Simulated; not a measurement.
Phonon dispersion of HfS

Theory: DFT LDA, scalar-relativistic, plane waves, PAW. Cutoff 420 eV, 12×12×12 k-points (Γ-centred), Fermi-Dirac smearing of 0.15 eV. No spin polarisation. Phonons by linear response, acoustic sum rule imposed.

The cell, relaxed at this level:
```
Hf S
1.0
     3.33576    0.00000    0.00000
    -1.66788    2.88885    0.00000
     0.00000    0.00000    3.37730
Hf S
1 1
Direct
  0.00000 0.00000 0.00000
  0.66667 0.33333 0.50000
```

In a metal, frequencies and elastic constants depend on the k mesh and the smearing, soft modes and shear constants most. Spin–orbit coupling is left out, which matters for heavy elements. The q mesh is coarse, so values between its points are rough. A semilocal functional can close a gap that the real compound has.

Force constants from linear response on a 3×3×4 q mesh.

Path: Γ–M–K–Γ–A–L–H–A | L–M | H–K. Distance along the path (Å⁻¹), then the branches (cm⁻¹, negative for imaginary):
```
0.000  0 0 0 320 329 329
0.136  22 28 38 321 329 330
0.272  42 55 73 322 328 333
0.408  61 81 104 323 327 338
0.544  78 105 129 324 325 345
0.680  91 126 148 324 325 352
0.816  101 142 161 322 325 359
0.952  108 153 168 322 325 364
1.087  110 156 171 321 325 365
1.166  110 157 170 322 325 365
1.244  113 158 170 324 326 364
1.323  116 160 169 326 326 362
1.401  120 162 168 326 330 360
1.480  125 164 167 326 333 358
1.558  128 166 166 326 337 355
1.637  131 165 167 326 340 353
1.715  132 165 168 327 341 352
1.872  128 165 165 326 338 354
2.029  120 156 163 326 333 355
2.186  107 141 155 326 329 352
2.343  90 119 140 325 327 347
2.500  71 93 115 323 327 340
2.657  49 64 82 322 328 334
2.814  25 32 43 321 329 331
2.971  0 0 0 320 329 329
3.087  24 24 35 322 328 328
3.204  48 48 69 324 324 328
3.320  71 71 100 317 317 336
3.436  92 92 126 308 308 343
3.553  110 110 147 299 299 349
3.669  125 125 164 290 290 352
3.785  134 134 174 284 284 353
3.901  138 138 177 281 281 353
4.037  137 139 176 283 285 354
4.173  136 141 172 288 296 357
4.309  135 145 167 294 312 361
4.445  134 148 161 302 329 363
4.581  134 152 157 310 345 365
4.717  135 154 154 316 357 365
4.853  136 151 156 320 364 366
4.989  137 151 157 322 364 368
5.067  137 150 157 323 364 368
5.146  137 149 157 326 363 368
5.224  138 147 157 330 362 367
5.303  138 145 157 334 360 365
5.381  139 143 158 340 359 364
5.460  139 141 158 346 357 361
5.538  139 140 158 350 356 358
5.617  140 140 158 354 356 356
5.774  139 141 158 346 357 360
5.931  137 145 156 336 358 360
6.088  136 151 154 324 350 363
6.245  134 151 157 311 336 364
6.402  134 146 164 300 319 362
6.558  136 142 170 290 301 358
6.715  137 139 175 283 287 355
6.872  138 138 177 281 281 353
6.872  137 151 157 322 364 368
6.989  137 152 155 322 361 369
7.105  138 150 154 322 356 370
7.221  140 143 158 322 349 369
7.338  134 143 163 322 341 368
7.454  125 146 167 322 335 367
7.570  117 151 170 321 330 366
7.686  112 155 171 321 326 366
7.803  110 156 171 321 325 365
7.803  140 140 158 354 356 356
7.919  140 141 157 354 354 356
8.035  142 144 155 350 353 355
8.151  146 148 151 344 352 354
8.268  146 151 154 338 350 353
8.384  141 156 159 333 347 352
8.500  136 161 164 329 344 352
8.617  133 164 167 327 342 352
8.733  132 165 168 327 341 352
```

Whether HfS exists in this form wasn't checked.

Cost: 1 run of about 43 core-minutes, on Intel Xeon Processor @ 2.50GHz (Skylake/Cascade Lake) (shared hosts).